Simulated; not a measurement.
CuCl2 under changes of volume

One of the cells (29.413 Å³/atom); the others are scaled copies at fixed shape and fractional positions:

```xyz
3
Lattice="4.5206 0.0000 0.0000 0.0000 4.5206 0.0000 0.0000 0.0000 4.3177" Properties=species:S:1:pos:R:3 pbc="T T T"
Cu    0.0000    0.0000    0.0000
Cl    0.0000    2.2603    0.0000
Cl    2.2603    0.0000    0.0000
```

Measurements of this composition are mostly on another form, of space group No. 12.

```yaml
Program: an electronic-structure code
Functional: PBEsol
Potentials_or_basis: built-in PAW
Cutoff: "420 eV (not typed: the program's choice for these potentials)"
k_mesh: 6 × 6 × 6
Occupations: fermi-dirac, width 0.05 eV
Spin: no spin polarisation
```

```tsv
volume (Å³/atom)	energy over the lowest point (meV/atom)	pressure (GPa)
27.648	?	?
28.236	0.00	-0.2
28.824	2.24	-1.0
29.413	7.11	-1.6
30.001	14.29	-2.2
30.589	23.52	-2.7
31.177	34.56	-3.2
```

Problem. What does the run at 27.648 Å³/atom give?

Solution. Energy over the lowest point 0.72 meV/atom; pressure 0.7 GPa.

Worked out: A Birch-Murnaghan fit of order 3 (a polynomial in V^(-2/3)) to the other rows has its minimum at 28.08 Å³/atom, just outside them, with B0 = V·E''(V) = 40 GPa and B' = 4.9 at fixed shape and positions, which overstates the stiffness. It gives 0.72 meV/atom at 27.648 Å³/atom, against the run's 0.72, and -dE/dV = 0.6 GPa, against 0.7.

Energies are extrapolated to zero smearing.

Caveats: this functional lacks dispersion, which binds the layers, so the pressure and a relaxed spacing across them are unreliable; an odd number of electrons without spin polarisation forces a metal; a magnetic or distorted state may lie lower; the run has no spin polarisation; the PAW data sets come from PBE, with cores solved anew for the run's functional, which leaves a small shift of forces and pressure.

Run times: 7 timed runs behind this (PBEsol single point; inputs of 3 atoms) took 3.1 to 4.7 s of wall time each (median 3.9 s), on one thread of Intel Xeon at 2.3 GHz. Launch command: `dft run input.yaml --threads 1 --pin off --max-ram 3584MiB --backend cpu --events-out ev --progress --plain --runs-dir out`. The hosts were shared, so the times are rough. The program was a development build.
